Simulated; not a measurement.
## HfTe2: do energies and stresses tell the same story?

All numbers below come from an electronic-structure code, DFT PBE+D3(BJ), scalar-relativistic, plane waves, PAW.

Cutoff 420 eV; k points 12×12×6 on the computed 3-atom cell (Γ-centred); Gaussian smearing, width 0.10 eV; no spin polarisation.

Relaxed cell: P-3m1, a = 3.889 Å, b = 3.889 Å, c = 6.569 Å, α = 90.00°, β = 90.00°, γ = 120.00°, 3 atoms in the primitive cell. Whether it is the stable form of this composition wasn't checked.

Energies at zero smearing and pressures from the stress tensor, at volumes with shape and atoms relaxed:
```json
{"V (Å³/atom)": "25.233", "E − E(first) (meV/atom)": "0.00", "P (GPa)": "6.16"}
{"V (Å³/atom)": "26.093", "E − E(first) (meV/atom)": "-27.61", "P (GPa)": "4.12"}
{"V (Å³/atom)": "26.954", "E − E(first) (meV/atom)": "-45.22", "P (GPa)": "2.43"}
{"V (Å³/atom)": "27.814", "E − E(first) (meV/atom)": "-54.49", "P (GPa)": "1.04"}
{"V (Å³/atom)": "28.674", "E − E(first) (meV/atom)": "-57.14", "P (GPa)": "-0.01"}
{"V (Å³/atom)": "29.534", "E − E(first) (meV/atom)": "-54.74", "P (GPa)": "-0.86"}
{"V (Å³/atom)": "30.395", "E − E(first) (meV/atom)": "-48.69", "P (GPa)": "-1.45"}
{"V (Å³/atom)": "31.542", "E − E(first) (meV/atom)": "-37.28", "P (GPa)": "-1.81"}
```

Check P = −dE/dV between neighbouring volumes, and get the bulk modulus from the pressures alone.

With 1 eV/Å³ = 160.2 GPa:
| middle V (Å³/atom) | −ΔE/ΔV (GPa) | mean P (GPa) |
| --- | --- | --- |
| 25.663 | 5.143 | 5.138 |
| 26.524 | 3.279 | 3.274 |
| 27.384 | 1.727 | 1.733 |
| 28.244 | 0.494 | 0.515 |
| 29.104 | -0.446 | -0.436 |
| 29.965 | -1.128 | -1.157 |
| 30.968 | -1.594 | -1.627 |

The two differ by 0.03 GPa at most. The mean of two end pressures misses the average over a step by about ΔV² P″/12, up to 0.04 GPa here; with that taken off 0.07 GPa remains, from the smearing term (the stress is the derivative of the free energy), the finite cutoff, the mesh or the relaxation's tolerance. Around V = 28.674 Å³/atom, the two neighbours give B = −V ΔP/ΔV = 28.674 × 1.90 / 1.720 = 31.7 GPa, against B0 = 30.0 GPa from the Birch–Murnaghan fit of the energies.

Spin–orbit coupling is left out, which can shift energies with elements as heavy as these.

Wall time of the runs with 3 atoms in the input, where recorded: PBE+D3(BJ) cell relaxation, 27 s; PBE+D3(BJ) fixed-volume relaxation (7 runs), 49 to 68 s each; PBE+D3(BJ) single point, 61 s. They ran on one thread of Arm Neoverse V2. Launch command: `dft run input.yaml --threads 1 --pin off --max-ram 2560MiB --backend cpu --events-out ev --progress --plain --runs-dir out`. This isn't a like-for-like benchmark. The hosts were shared with other jobs. The program was a development build.
